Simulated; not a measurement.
# Sr2MnO4: the cost of one run

Method: DFT PBEsol+U (U_eff = 6 eV on Mn d, around-mean-field double counting), plane waves, PAW.

**1. The starting structure**

The structure is tetragonal, space group I4/mmm (No. 139). The conventional cell has a = 3.787 Å, b = 3.787 Å, c = 12.496 Å, α = 90.00°, β = 90.00°, γ = 90.00°. Around Sr (site symmetry 4mm) lie 9 O at 2.49 to 2.68 Å. Around Mn (site symmetry 4/mmm) lie 6 O at 1.89 to 1.96 Å. O (site symmetry mmm) has 2 Mn at 1.89 Å and 4 Sr at 2.61 Å as nearest neighbours. O (site symmetry 4mm) is surrounded by 1 Mn at 1.96 Å and 5 Sr at 2.49 to 2.68 Å.

Coordinates:

```
CELL_PARAMETERS angstrom
-1.89350 1.89350 6.24800
1.89350 -1.89350 6.24800
1.89350 1.89350 -6.24800
ATOMIC_POSITIONS crystal
Sr 0.35600 0.35600 0.00000
Sr 0.64400 0.64400 0.00000
Mn 0.00000 0.00000 0.00000
O 0.50000 0.00000 0.50000
O 0.00000 0.50000 0.50000
O 0.15700 0.15700 0.00000
O 0.84300 0.84300 0.00000
```

An earlier series on this cell reached its lowest free state from «ferromagnetic start, free, natural orbitals of the symmetric run filled by rank», perhaps among other starts.

**2. Total moment locked at zero, no site moments, 0.00 μB per cell**

input.yaml

```yaml
crystal:
  lattice:
    - [-1.89350019, 1.89350019, 6.24800062]
    - [1.89350019, -1.89350019, 6.24800062]
    - [1.89350019, 1.89350019, -6.24800062]
  atoms:
    - { symbol: Sr, position: [0.356, 0.356, 0.0] }
    - { symbol: Sr, position: [0.644, 0.644, 0.0] }
    - { symbol: Mn, position: [0.0, 0.0, 0.0] }
    - { symbol: O, position: [0.5, 0.0, 0.5] }
    - { symbol: O, position: [0.0, 0.5, 0.5] }
    - { symbol: O, position: [0.157, 0.157, 0.0] }
    - { symbol: O, position: [0.843, 0.843, 0.0] }
basis:
  ecutwfc: 420
  ecutrho_ratio: 4
kpoints:
  mp_grid: { grid: [7, 7, 7] }
hamiltonian:
  xc: pbesol
  hubbard: { sites: [{ site: 2, l: d, u_eff: 6.0 }], double_counting: amf }
scf:
  occupations: { method: gaussian, width: 0.05 }
  lower_state_search: "off"
  max_iter: 150
output:
  forces: true
  stress: true
  eigenvalues: true
  populations: true
  hubbard: { sites: [{ site: 2, l: d }] }
magnetization:
  spin_polarized: true
  initial_magnetization: 0.0
  spin_locking: { lock_magnetization: hard }
```

The lock stays on to the end, so the result is a constrained state.

The run is started by

```
$ dft run input.yaml --threads 4 --pin off --max-ram 6144MiB --backend cpu --events-out ev --progress --plain --runs-dir out
```

**Question.** How long does this run take on 4 threads of Arm Neoverse V2, shared host, and how much memory does it need?

About 4 s, with a peak of 0.6 GiB.
